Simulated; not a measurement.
## Redistribution: C4H9Cl + CH4O → C4H10O + CH3Cl

Gas-phase species: C4H9Cl (1-chlorobutane) `CCCCCl`, singlet; CH4O (methanol) `CO`, singlet; C4H10O (1-butanol) `CCCCO`, singlet; CH3Cl (chloromethane) `CCl`, singlet. The partners trade Cl for OH; both sit on C, so the bond types are kept.

Shapes, held fixed at every level: PBE0-D4/def2-TZVP. Flexible molecules stand in one conformer, not always the lowest. Programs: an electronic-structure code. The zero-point and thermal change to 298 K, harmonic and unscaled (PBE0-D4/def2-TZVP), is -0.3 kJ/mol.

**What was measured.** Tabulated heats of formation (Active Thermochemical Tables, CRC Handbook of Chemistry and Physics): C4H9Cl -154.4 (CRC); CH4O -200.7 (ATcT); C4H10O -274.9 (CRC); CH3Cl -82.6 (ATcT) kJ/mol, which give ΔH(298 K) = -2.4 kJ/mol.

```csv
level,kind,ΔH (kJ/mol),computed − measured,core time (all species)
HF/def2-SVP,Hartree–Fock,-3.4,-0.9,–
PBE-D4/def2-TZVPP,GGA,-1.8,+0.6,28 s
B3LYP-D4/def2-TZVPP,global hybrid,-1.3,+1.1,50 s
BHLYP-D4/def2-TZVPP,global hybrid,-1.8,+0.7,31 s
wB97X-V/def2-TZVPP,range-separated hybrid,-2.9,-0.5,76 s
B2PLYP/def2-TZVPP,double hybrid,-3.0,-0.6,58 s
CCSD(T)/CBS estimate,coupled cluster or CI,-1.6,+0.8,–
```

All levels lie within 4 kJ/mol, near the uncertainty of the heats themselves, so they can't be ranked here. The heats of C4H9Cl (1-chlorobutane) come from older tables and can be uncertain by 10 kJ/mol or more. The CBS estimate extrapolates MP2 from def2-TZVPP and def2-QZVPP and adds CCSD(T) − MP2 in the triple-zeta set, cores frozen. Core time is wall time times threads, on shared x86 and Arm servers, and rough.

Time and hardware: 36 timed runs behind this (inputs of 5 to 15 atoms) took 0.45 s to 16 min of wall time each (median 3.7 s), on 2 to 4 threads of Arm Neoverse V1 or Intel Xeon 6975P-C (where recorded). Among them: PBE-D4/def2-TZVPP single point (4 runs), 1.4 to 3.2 s each; PBE0-D4/def2-TZVP vibrational analysis (4 runs), 16 s to 3.7 min each. Each time covers all that its run computed. Some hosts were shared, so the times are rough. The program was a development build.
